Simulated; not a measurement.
**RbLuS2: convergence with scf exx energy threshold**

Input of the first run (scf exx energy threshold 0.01); the others differ in this setting and in those tied to it:

File input.yaml:

```yaml
crystal:
  lattice:
    - [1.9955, 1.1521024622, 7.6126666667]
    - [-1.9955, 1.1521024622, 7.6126666667]
    - [0.0, -2.3042049243, 7.6126666667]
  atoms:
    - { symbol: Lu, position: [0.5, 0.5, 0.5] }
    - { symbol: Rb, position: [0.0, 0.0, 0.0] }
    - { symbol: S, position: [0.7697, 0.7697, 0.7697] }
    - { symbol: S, position: [0.2303, 0.2303, 0.2303] }
hamiltonian:
  xc: hse06
  pseudopotentials: { kind: paw }
kpoints:
  mp_grid: { grid: [4, 4, 4] }
scf:
  occupations: { method: gaussian, width: 0.05 }
  exx: { energy_threshold: 0.01 }
output:
  forces: true
  stress: true
  eigenvalues: true
```

Potentials or basis: built-in PAW.

The run is started by

```sh
$ dft run input.yaml --threads 2 --pin off --max-ram 5632MiB --backend cpu --events-out ev --progress --plain --runs-dir out
```

Hardware: 2 threads of AMD EPYC 7R43 64-Core Processor (Zen 3) (shared host).

| scf exx energy threshold | energy less the tightest run, at zero smearing (meV/atom) | SCF cycles | CPU time (s) | peak memory (GiB) |
| --- | --- | --- | --- | --- |
| 0.01 | 0.00 | 17 | 69 | 1.8 |
| 0.001 | 0.00 | 18 | 72 | 1.8 |
| 0.0001 | 0.00 | 18 | 73 | 1.8 |
| 1e-05 | 0.00 | 18 | 75 | 1.8 |
| 1e-06 | 0.00 | 18 | 75 | 1.8 |
| 1e-07 | 0.00 | 18 | 78 | 1.8 |

Against the tightest run, the energy stays within 1 meV/atom from 0.01 on. The tightest run that finished is the yardstick and may itself not be fully converged.

Caveat, for the tightest run too: the k mesh is coarse (spacing up to 0.46 Å⁻¹), so the values aren't converged, least of all with exact exchange; spin-orbit coupling is left out, which moves the levels of the heavy elements.
